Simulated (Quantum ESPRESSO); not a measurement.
# ZrC (Fm-3m) in Quantum ESPRESSO: a series of runs, part 3 of 3

Quantum ESPRESSO 7.5. The steps go on from the part before.

**4. Phonons, PBEsol**

File pw.in:

```
&CONTROL
  calculation = 'scf'
  prefix = 'pwscf'
  outdir = './tmp'
  pseudo_dir = './pseudo'
  tprnfor = .true.
  tstress = .true.
  disk_io = 'low'
/
&SYSTEM
  ibrav = 0
  nat = 2
  ntyp = 2
  ecutwfc = 45
  ecutrho = 360
  nbnd = 14
  occupations = 'smearing'
  smearing = 'mv'
  degauss = 0.01469973
/
&ELECTRONS
  conv_thr = 4d-10
  electron_maxstep = 120
  mixing_beta = 0.5
/
ATOMIC_SPECIES
Zr    91.2240 zr_pbesol_v1.uspp.F.UPF
C     12.0110 c_pbesol_v1.2.uspp.F.UPF
CELL_PARAMETERS bohr
   0.0000000000    4.4692022847    4.4692022847
   4.4692022847    0.0000000000    4.4692022847
   4.4692022847    4.4692022847    0.0000000000
ATOMIC_POSITIONS bohr
Zr     4.4692022847    4.4692022847    4.4692022847
C      0.0000000000    0.0000000000    0.0000000000
K_POINTS automatic
7 7 7 0 0 0
```

File relax.in:

```
&CONTROL
  calculation = 'vc-relax'
  prefix = 'pwscf'
  outdir = './tmp'
  pseudo_dir = './pseudo'
  tprnfor = .true.
  tstress = .true.
  disk_io = 'low'
  nstep = 40
  forc_conv_thr = 0.0001
  etot_conv_thr = 1d-06
/
&SYSTEM
  ibrav = 0
  nat = 2
  ntyp = 2
  ecutwfc = 45
  ecutrho = 360
  nbnd = 14
  occupations = 'smearing'
  smearing = 'mv'
  degauss = 0.01469973
/
&ELECTRONS
  conv_thr = 4d-10
  electron_maxstep = 120
  mixing_beta = 0.5
/
&IONS
  ion_dynamics = 'bfgs'
/
&CELL
  cell_dynamics = 'bfgs'
  press = 0
  press_conv_thr = 0.2
/
ATOMIC_SPECIES
Zr    91.2240 zr_pbesol_v1.uspp.F.UPF
C     12.0110 c_pbesol_v1.2.uspp.F.UPF
CELL_PARAMETERS bohr
   0.0000000000    4.4692022847    4.4692022847
   4.4692022847    0.0000000000    4.4692022847
   4.4692022847    4.4692022847    0.0000000000
ATOMIC_POSITIONS bohr
Zr     4.4692022847    4.4692022847    4.4692022847
C      0.0000000000    0.0000000000    0.0000000000
K_POINTS automatic
7 7 7 0 0 0
```

File scf2.in:

```
&CONTROL
  calculation = 'scf'
  prefix = 'pwscf'
  outdir = './tmp'
  pseudo_dir = './pseudo'
  tprnfor = .true.
  tstress = .true.
  disk_io = 'low'
/
&SYSTEM
  ibrav = 0
  nat = 2
  ntyp = 2
  ecutwfc = 45
  ecutrho = 360
  nbnd = 14
  occupations = 'smearing'
  smearing = 'mv'
  degauss = 0.01469973
/
&ELECTRONS
  conv_thr = 1d-13
  electron_maxstep = 120
  mixing_beta = 0.5
  startingpot = 'file'
  startingwfc = 'file'
/
ATOMIC_SPECIES
Zr    91.2240 zr_pbesol_v1.uspp.F.UPF
C     12.0110 c_pbesol_v1.2.uspp.F.UPF
CELL_PARAMETERS bohr
   0.0000000000    4.4107293740    4.4107293740
   4.4107293740    0.0000000000    4.4107293740
   4.4107293740    4.4107293740    0.0000000000
ATOMIC_POSITIONS bohr
Zr     4.4107293740    4.4107293740    4.4107293740
C      0.0000000000    0.0000000000    0.0000000000
K_POINTS automatic
7 7 7 0 0 0
```

File ph.in:

```
phonons of ZrC
&INPUTPH
  prefix = 'pwscf'
  outdir = './tmp'
  tr2_ph = 1d-18
  fildyn = 'dyn'
  niter_ph = 90
  alpha_mix(1) = 0.4
/
0.0000000000 0.0000000000 0.0000000000
```

File dynmat.in:

```
&INPUT
  fildyn = 'dyn'
  asr = 'crystal'
  filout = 'dynmat.disp'
  fileig = 'dynmat.eig'
/
```

Potentials or basis: GBRV 1.5 PBEsol.

On the command line:

```bash
$ OMP_NUM_THREADS=1 pw.x -in pw.in > pw.out
$ OMP_NUM_THREADS=1 pw.x -in relax.in > relax.out
$ OMP_NUM_THREADS=1 pw.x -in scf2.in > scf2.out
$ OMP_NUM_THREADS=1 ph.x -in ph.in > ph.out
$ OMP_NUM_THREADS=1 dynmat.x -in dynmat.in > dynmat.out
```

pw.out:

```text
This program is part of the open-source Quantum ESPRESSO suite
     for quantum simulation of materials; please cite
[... 9 lines left out ...]
     --------------------
     sticks:   dense  smooth     PW     G-vecs:    dense   smooth      PW
     Sum        1003     499    163                20539     7391    1363

     Using Slab Decomposition

     bravais-lattice index     =            0
     lattice parameter (alat)  =       6.3204  a.u.
     unit-cell volume          =     178.5336 (a.u.)^3
     number of atoms/cell      =            2
     number of atomic types    =            2
     number of electrons       =        16.00
     number of Kohn-Sham states=           14
     kinetic-energy cutoff     =      45.0000  Ry
     charge density cutoff     =     360.0000  Ry
     scf convergence threshold =      4.0E-10
     mixing beta               =       0.5000
     number of iterations used =            8  plain     mixing
     Exchange-correlation= SLA  PW   PSX  PSC
                           (   1   4  10   8   0   0   0)

     celldm(1)=   6.320406  celldm(2)=   0.000000  celldm(3)=   0.000000
     celldm(4)=   0.000000  celldm(5)=   0.000000  celldm(6)=   0.000000

     crystal axes: (cart. coord. in units of alat)
               a(1) = (   0.000000   0.707107   0.707107 )
               a(2) = (   0.707107   0.000000   0.707107 )
               a(3) = (   0.707107   0.707107   0.000000 )

     reciprocal axes: (cart. coord. in units 2 pi/alat)
               b(1) = ( -0.707107  0.707107  0.707107 )
               b(2) = (  0.707107 -0.707107  0.707107 )
               b(3) = (  0.707107  0.707107 -0.707107 )

     PseudoPot. # 1 for Zr read from file:
[... 73 lines left out ...]
     Davidson diagonalization with overlap
     ethr =  1.00E-02,  avg # of iterations =  2.4

     negative rho (up, down):  6.118E-02 0.000E+00
[... 85 lines left out ...]
     iteration # 11     ecut=    45.00 Ry     beta= 0.50
     Davidson diagonalization with overlap
     ethr =  3.87E-12,  avg # of iterations =  1.9

     negative rho (up, down):  6.238E-02 0.000E+00

     End of self-consistent calculation

          k = 0.0000 0.0000 0.0000 (   941 PWs)   bands (ev):

   -33.4933 -11.2449 -11.2449 -11.2449   3.3592  15.5206  15.5206  15.5206
    15.6215  15.6215  15.6215  17.3205  17.3205  21.6538

          k = 0.1010 0.1010-0.1010 (   914 PWs)   bands (ev):
[... 71 lines left out ...]
   -33.3680 -11.8994 -11.5857 -11.4906   4.7842  12.3515  12.3925  13.8790
    15.0525  19.8470  20.0428  20.1066  22.2756  25.3077

          k = 0.4041 0.2020 0.0000 (   911 PWs)   bands (ev):

   -33.4074 -11.7802 -11.4812 -11.3543   5.1714  10.9061  12.6605  12.6913
    16.0840  19.1212  19.2785  20.1144  22.6813  25.3383

          k =-0.2020-0.4041 0.6061 (   917 PWs)   bands (ev):
[... 11 lines left out ...]
   -33.3700 -11.7602 -11.7309 -11.4830   5.2948  11.4963  12.2244  12.5145
    17.1629  18.3729  20.0364  21.6137  21.8718  27.4340

     the Fermi energy is    14.5356 ev

!    total energy              =    -110.74014094 Ry
     estimated scf accuracy    <          6.9E-12 Ry
     smearing contrib. (-TS)   =      -0.00005616 Ry
     internal energy E=F+TS    =    -110.74008478 Ry

     The total energy is F=E-TS. E is the sum of the following terms:
     one-electron contribution =      -8.33562913 Ry
     hartree contribution      =      12.62476568 Ry
     xc contribution           =     -21.25495969 Ry
     ewald contribution        =     -93.77426165 Ry

     convergence has been achieved in  11 iterations

     negative rho (up, down):  6.238E-02 0.000E+00

     Forces acting on atoms (cartesian axes, Ry/au):

     atom    1 type  1   force =    -0.00000000   -0.00000000    0.00000000
     atom    2 type  2   force =     0.00000000    0.00000000   -0.00000000

     Total force =     0.000000     Total SCF correction =     0.000000

     Computing stress (Cartesian axis) and pressure

     negative rho (up, down):  6.238E-02 0.000E+00
          total   stress  (Ry/bohr**3)                   (kbar)     P=      -86.12
  -0.00058540   0.00000000   0.00000000          -86.12        0.00        0.00
   0.00000000  -0.00058540   0.00000000            0.00      -86.12        0.00
   0.00000000   0.00000000  -0.00058540            0.00        0.00      -86.12

=------------------------------------------------------------------------------=
   JOB DONE.
=------------------------------------------------------------------------------=
```

relax.out:

```text
This program is part of the open-source Quantum ESPRESSO suite
     for quantum simulation of materials; please cite
[... 9 lines left out ...]
     --------------------
     sticks:   dense  smooth     PW     G-vecs:    dense   smooth      PW
     Sum        1003     499    163                20539     7391    1363
[... 1371 lines left out ...]
  -0.00000116   0.00000000   0.00000000           -0.17        0.00        0.00
   0.00000000  -0.00000116   0.00000000            0.00       -0.17        0.00
   0.00000000   0.00000000  -0.00000116            0.00        0.00       -0.17

=------------------------------------------------------------------------------=
   JOB DONE.
=------------------------------------------------------------------------------=
```

Wall time 1.7 min (1 thread of Arm Neoverse V1, shared host); peak memory 0.11 GiB.

What came out:

| Item | Value |
| --- | --- |
| Free energy | -1506.7244 eV |
| Relaxed volume | 12.72 Å³/atom |
| Relaxed cell | a = 3.301 Å, b = 3.301 Å, c = 3.301 Å, α = 60.00°, β = 60.00°, γ = 60.00° |
| Space group after relaxing (to 0.05 Å) | Fm-3m (No. 225) |
| Pressure after relaxing | 0.0 GPa |
| Band gap on the k mesh | none (metal or under the smearing width) |
| Highest phonon frequency at Γ | 426 cm⁻¹ |

Step by step:
| step | energy change (eV) | largest force (eV/Å) | pressure (GPa) | volume (Å³) |
| --- | --- | --- | --- | --- |
| 1 | 0.0000 | 0.0000 | -8.61 | 26.46 |
| 2 | -0.0281 | 0.0000 | 1.12 | 25.31 |
| 3 | -0.0285 | 0.0000 | -0.07 | 25.44 |
| 4 | -0.0285 | 0.0000 | 0.00 | 25.43 |

Final structure:
```xyz
2
Lattice="0.0000 2.3341 2.3341 2.3341 0.0000 2.3341 2.3341 2.3341 0.0000" Properties=species:S:1:pos:R:3 pbc="T T T"
Zr    2.3341    2.3341    2.3341
C     0.0000    0.0000    0.0000
```

Phonon frequencies in cm⁻¹ (negative: imaginary):
```csv
q point,frequencies
"(0.000, 0.000, 0.000)",-4 -4 -4 426 426 426
```

Optical modes at Γ, degenerate ones joined:
```tsv
cm⁻¹	components	symmetry	active in
426	3	T1u	IR
```

Caveat: the k mesh is coarse; the mesh is thin for the phonons of a metal.

**5. Phonons, WC**

pw.in: that of step 4 with these lines changed.

```diff
@@ -16,2 +16,3 @@
   nbnd = 14
+  input_dft = 'wc'
   occupations = 'smearing'
@@ -26,4 +27,4 @@
 ATOMIC_SPECIES
-Zr    91.2240 zr_pbesol_v1.uspp.F.UPF
-C     12.0110 c_pbesol_v1.2.uspp.F.UPF
+Zr    91.2240 zr_pbe_v1.uspp.F.UPF
+C     12.0110 c_pbe_v1.2.uspp.F.UPF
 CELL_PARAMETERS bohr
```

relax.in: that of step 4 with these lines changed.

```diff
@@ -19,2 +19,3 @@
   nbnd = 14
+  input_dft = 'wc'
   occupations = 'smearing'
@@ -37,4 +38,4 @@
 ATOMIC_SPECIES
-Zr    91.2240 zr_pbesol_v1.uspp.F.UPF
-C     12.0110 c_pbesol_v1.2.uspp.F.UPF
+Zr    91.2240 zr_pbe_v1.uspp.F.UPF
+C     12.0110 c_pbe_v1.2.uspp.F.UPF
 CELL_PARAMETERS bohr
```

File scf2.in:

```
&CONTROL
  calculation = 'scf'
  prefix = 'pwscf'
  outdir = './tmp'
  pseudo_dir = './pseudo'
  tprnfor = .true.
  tstress = .true.
  disk_io = 'low'
/
&SYSTEM
  ibrav = 0
  nat = 2
  ntyp = 2
  ecutwfc = 45
  ecutrho = 360
  nbnd = 14
  input_dft = 'wc'
  occupations = 'smearing'
  smearing = 'mv'
  degauss = 0.01469973
/
&ELECTRONS
  conv_thr = 1d-13
  electron_maxstep = 120
  mixing_beta = 0.5
  startingpot = 'file'
  startingwfc = 'file'
/
ATOMIC_SPECIES
Zr    91.2240 zr_pbe_v1.uspp.F.UPF
C     12.0110 c_pbe_v1.2.uspp.F.UPF
CELL_PARAMETERS bohr
   0.0000000000    4.4196293210    4.4196293210
   4.4196293210    0.0000000000    4.4196293210
   4.4196293210    4.4196293210    0.0000000000
ATOMIC_POSITIONS bohr
Zr     4.4196293210    4.4196293210    4.4196293210
C      0.0000000000    0.0000000000    0.0000000000
K_POINTS automatic
7 7 7 0 0 0
```

ph.in is that of step 4.

dynmat.in is that of step 4.

Potentials or basis: GBRV 1.5 PBE.

On the command line:

```bash
$ OMP_NUM_THREADS=1 pw.x -in pw.in > pw.out
$ OMP_NUM_THREADS=1 pw.x -in relax.in > relax.out
$ OMP_NUM_THREADS=1 pw.x -in scf2.in > scf2.out
$ OMP_NUM_THREADS=1 ph.x -in ph.in > ph.out
$ OMP_NUM_THREADS=1 dynmat.x -in dynmat.in > dynmat.out
```

pw.out:

```text
This program is part of the open-source Quantum ESPRESSO suite
     for quantum simulation of materials; please cite
         "P. Giannozzi et al., J. Phys.:Condens. Matter 21 395502 (2009);
         "P. Giannozzi et al., J. Phys.:Condens. Matter 29 465901 (2017);
         "P. Giannozzi et al., J. Chem. Phys. 152 154105 (2020);
     in publications or presentations arising from this work. More details at

     IMPORTANT: XC functional enforced from input :
     Exchange-correlation= WC
                           (   1   4  11   4   0   0   0)
     Any further DFT definition will be discarded
     Please, verify this is what you really want

     Message from routine setup:
     using ibrav=0 with symmetry is DISCOURAGED, use correct ibrav instead

     G-vector sticks info
     --------------------
     sticks:   dense  smooth     PW     G-vecs:    dense   smooth      PW
     Sum        1003     499    163                20539     7391    1363

     Using Slab Decomposition

     bravais-lattice index     =            0
     lattice parameter (alat)  =       6.3204  a.u.
     unit-cell volume          =     178.5336 (a.u.)^3
     number of atoms/cell      =            2
     number of atomic types    =            2
     number of electrons       =        16.00
     number of Kohn-Sham states=           14
     kinetic-energy cutoff     =      45.0000  Ry
     charge density cutoff     =     360.0000  Ry
     scf convergence threshold =      4.0E-10
     mixing beta               =       0.5000
     number of iterations used =            8  plain     mixing
     Exchange-correlation= WC
[... 87 lines left out ...]

     iteration #  1     ecut=    45.00 Ry     beta= 0.50
     Davidson diagonalization with overlap
     ethr =  1.00E-02,  avg # of iterations =  2.5

     negative rho (up, down):  6.111E-02 0.000E+00
[... 76 lines left out ...]
     iteration # 10     ecut=    45.00 Ry     beta= 0.50
     Davidson diagonalization with overlap
     ethr =  1.60E-11,  avg # of iterations =  1.1

     negative rho (up, down):  6.221E-02 0.000E+00

     End of self-consistent calculation

          k = 0.0000 0.0000 0.0000 (   941 PWs)   bands (ev):

   -33.4470 -11.2032 -11.2032 -11.2032   3.3698  15.5445  15.5445  15.5445
    15.6410  15.6410  15.6410  17.3402  17.3402  21.6694

          k = 0.1010 0.1010-0.1010 (   914 PWs)   bands (ev):
[... 71 lines left out ...]
   -33.3212 -11.8597 -11.5451 -11.4497   4.7788  12.3830  12.4365  13.9066
    15.0793  19.8611  20.0579  20.1276  22.2846  25.3404

          k = 0.4041 0.2020 0.0000 (   911 PWs)   bands (ev):

   -33.3608 -11.7405 -11.4402 -11.3129   5.1727  10.9363  12.6916  12.7140
    16.1066  19.1376  19.2965  20.1320  22.7060  25.3745

          k =-0.2020-0.4041 0.6061 (   917 PWs)   bands (ev):
[... 11 lines left out ...]
   -33.3232 -11.7200 -11.6909 -11.4421   5.2892  11.5286  12.2636  12.5429
    17.1854  18.3927  20.0511  21.6270  21.8941  27.4735

     the Fermi energy is    14.5628 ev

!    total energy              =    -110.69224824 Ry
     estimated scf accuracy    <          2.8E-10 Ry
     smearing contrib. (-TS)   =      -0.00005147 Ry
     internal energy E=F+TS    =    -110.69219677 Ry

     The total energy is F=E-TS. E is the sum of the following terms:
     one-electron contribution =      -8.21233472 Ry
     hartree contribution      =      12.60349143 Ry
     xc contribution           =     -21.30909183 Ry
     ewald contribution        =     -93.77426165 Ry

     convergence has been achieved in  10 iterations

     negative rho (up, down):  6.221E-02 0.000E+00

     Forces acting on atoms (cartesian axes, Ry/au):

     atom    1 type  1   force =    -0.00000000    0.00000000    0.00000000
     atom    2 type  2   force =     0.00000000   -0.00000000   -0.00000000

     Total force =     0.000000     Total SCF correction =     0.000000

     Computing stress (Cartesian axis) and pressure

     negative rho (up, down):  6.221E-02 0.000E+00
          total   stress  (Ry/bohr**3)                   (kbar)     P=      -73.32
  -0.00049843  -0.00000000  -0.00000000          -73.32       -0.00       -0.00
  -0.00000000  -0.00049843  -0.00000000           -0.00      -73.32       -0.00
  -0.00000000  -0.00000000  -0.00049843           -0.00       -0.00      -73.32

=------------------------------------------------------------------------------=
   JOB DONE.
=------------------------------------------------------------------------------=
```

It took 99 s on 1 thread of Arm Neoverse V1, shared host; peak memory 0.11 GiB.

Results:

```yaml
Free_energy: -1506.0649 eV
Relaxed_volume: 12.79 Å³/atom
Relaxed_cell: a = 3.308 Å, b = 3.308 Å, c = 3.308 Å, α = 60.00°, β = 60.00°, γ = 60.00°
Space_group_after_relaxing_to_0.05_Å: Fm-3m (No. 225)
Pressure_after_relaxing: 0.0 GPa
Band_gap_on_the_k_mesh: none (metal or under the smearing width)
Highest_phonon_frequency_at_Γ: 423 cm⁻¹
```

The path:
```
step  energy change (eV)  largest force (eV/Å)  pressure (GPa)  volume (Å³)
   1              0.0000                0.0000           -7.33        26.46
   2             -0.0202                0.0000            0.98        25.48
   3             -0.0205                0.0000           -0.05        25.59
   4             -0.0205                0.0000            0.00        25.59
```

Final structure:
```yaml
crystal:
  lattice:
    - [0.00000, 2.33877, 2.33877]
    - [2.33877, 0.00000, 2.33877]
    - [2.33877, 2.33877, 0.00000]
  atoms:
    - { symbol: Zr, position: [0.50000, 0.50000, 0.50000] }
    - { symbol: C, position: [0.00000, 0.00000, 0.00000] }
```

Phonon frequencies in cm⁻¹ (negative: imaginary):
```csv
q point,frequencies
"(0.000, 0.000, 0.000)",1 1 1 423 423 423
```

Optical modes at Γ, degenerate ones joined:
```
cm⁻¹  components  symmetry  active in
 423           3       T1u         IR
```

Caveat: the k mesh is coarse; the mesh is thin for the phonons of a metal; the potentials were made for another functional, which shifts forces and pressure.

**6. Overview**

| level | potentials or basis | form of the LDA correlation | gap on the mesh (eV) | pressure (GPa) |
| --- | --- | --- | --- | --- |
| LDA | GBRV 1.5 LDA | PZ81 | none | 0.0 |
| PBE | GBRV 1.5 PBE | - | none | 0.0 |
| PBEsol | GBRV 1.5 PBEsol | - | none | 0.0 |
| WC | GBRV 1.5 PBE | - | none | 0.0 |

Alike in all rows: task phonons; no spin polarisation; cell relaxed; k mesh 7 × 7 × 7; cutoff (eV) 612; smearing cold 0.2 eV.

Caveats: the mesh is thin for the phonons of a metal; the potentials were made for another functional, which shifts forces and pressure (some runs).

Total energies depend on the potentials used, so only differences within one code and one set of settings carry meaning.
